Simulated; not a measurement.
Runs of the program on BiAu. The structure is monoclinic, space group C2/m (No. 12). The conventional cell has a = 4.446 Å, b = 4.402 Å, c = 5.706 Å, α = 90.00°, β = 91.66°, γ = 90.00°. Bi (site symmetry 2/m) has 2 Au at 2.85 Å and 4 Bi at 3.13 Å as nearest neighbours. Au (site symmetry 2/m) is surrounded by 2 Bi at 2.85 Å and 4 Au at 3.13 Å. The cell comes from a database or a generator and needn't be the stable form of this composition.

```tsv
level	pressure (GPa)
LDA	-5.6
PBE	0.1
BLYP	(b)
revPBE	1.6
RPBE	2.2
PBEsol	(a)
```

Alike in all rows: task band structure; potentials or basis all-electron LAPW, scalar-relativistic; no spin polarisation; cell as given; k mesh 9 × 9 × 5; cutoff (eV) 255; smearing fermi-dirac 0.05 eV; basis error allowed 0.001 eV/atom.

Question: Estimate the missing entries.

Answer: (a) -3.6; (b) 4.7.

Cost: 6 timed runs behind this (inputs of 2 atoms) took 71 to 73 s of wall time each (median 71 s), on one thread of Arm Neoverse V1. The hosts were shared, so the times are rough. The program was a development build.
